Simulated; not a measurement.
# Two runs on K

The cell is a measured one (Crystallography Open Database entry 9011006); the temperature and pressure of the measurement aren't taken into account, and nothing was relaxed.

First run: DFT, r2SCAN, all-electron LAPW, scalar-relativistic.

Command: `dft run input.yaml --threads 1 --pin off --max-ram 2048MiB --backend cpu --events-out ev --progress --plain --runs-dir out` The run took 2.8 s on 1 thread of Arm Neoverse V2 (shared host), peak memory 0.24 GiB.

```yaml
crystal:
  lattice:
    - [-2.618, 2.618, 2.618]
    - [2.618, -2.618, 2.618]
    - [2.618, 2.618, -2.618]
  atoms:
    - { symbol: K, position: [0.0, 0.0, 0.0] }
kpoints:
  mp_grid: { grid: [10, 10, 10] }
  band_path:
    path:
      - [0.0, 0.0, 0.0]
      - [0.5, -0.5, 0.5]
      - [0.0, 0.0, 0.5]
      - [0.0, 0.0, 0.0]
      - [0.25, 0.25, 0.25]
      - [0.5, -0.5, 0.5]
      - [0.25, 0.25, 0.25]
      - [0.0, 0.0, 0.5]
    npoints: 5
scf:
  occupations: { method: fermi_dirac, width: 0.08 }
hamiltonian:
  xc: r2scan
  pseudopotentials: { kind: all_electron, lapw: { basis_error: 0.0005 } }
output:
  forces: true
  stress: true
  eigenvalues: true
```

Result: converged; pressure 0.25 GPa; 7 SCF iterations.

A second input differs as follows:

```diff
@@ -21,4 +21,5 @@
 scf:
   occupations: { method: fermi_dirac, width: 0.08 }
+  max_iter: 1
 hamiltonian:
   xc: r2scan
```

**Question.** What is wrong with it, and what does the program do?

**Answer.** The fault is too few SCF iterations. The run did not converge (1 SCF iterations). The log ends:
```
Bands: 9, of which v1, the nominal top of the filled ones, is band 5 counted from 1 (4 counted from 0)
Symmetry: 48 space group operations
Space group: Im-3m (ITA 229), of the structure as read, at distance tolerance 4.2e-5 Å
k-points: 47 of 1000
Non-local potential: K, projectors of the file, none
Initial density: superposition of atomic densities (chi_scale 0.1, normalization cell)
Initial wavefunctions: plane waves of lowest kinetic energy (no species holds an atomic orbital)
Functional: x = r2scan, c = r2scan; τ floored in thin density (d = 2e-4 eV/Å³)
iter 1 solved again at ethr=4.33e-5 eV; its pass at ethr=1.00e-1 eV (dr2=3.89e-3 eV) is discarded
SCF iter   1: F=—  HF=-16389.684167 eV  |F-HF|=—  |Δ(HF+E_count)|=         —  Δρ=1.66e-3  dr2=3.90e-3  dr2_τ=3.30e-4  ethr=4.33e-5  ⟨swp⟩=4.1  Hψ=3530  notcnv=0
preconditioner: auto → Kerker (q_TF=auto, 1.930 Å⁻¹)  [metal: Δε(μ)=0.099 eV  Ē_g=4.494 eV  σ=0.080 eV  W_gap=0.28  n_scr=12 (ndim 8)  ℏωp=4.4 eV  f_vac=0.000  D(μ)=0.83/eV (n_scr^D=0)]
Error: did not converge after 1 iterations: onsite_residual = 1.23e-2 (threshold 1.00e-7), under the density mixer `msr1`, which `scf.mixing.algorithm: auto` chose by the deck's other keys (type `scf.mixing.algorithm: msr1` to keep it); raise `scf.max_iter`, which need not help a stalled SCF, or adjust the mixing (`scf.mixing`) or, under a smearing, its width (`scf.occupations.width`, in either direction: another width is another result); this SCF holds its density and magnetisation to the symmetry operations that it keeps, and cannot end on a state that breaks one of them: if the state sought breaks one, re-run with `crystal.symmetry.detect: false`, without `crystal.symmetry.time_reversal: true`, on a non-collinear deck whose state breaks time reversal, with `crystal.symmetry.time_reversal: false` beside it (there exact exchange or a DFT+U term alone can polarise the run; a magnetic state wants starting moments), where the deck allows it (that run may end on another state, and need not converge either) — the other mixer that `auto` picks from is left to try (`scf.mixing.algorithm: broyden`); it can need more iterations, either can converge an SCF that the other leaves open, and the two can end on different states; the input reference at `scf.mixing.algorithm` says more, and from which start to try it
```
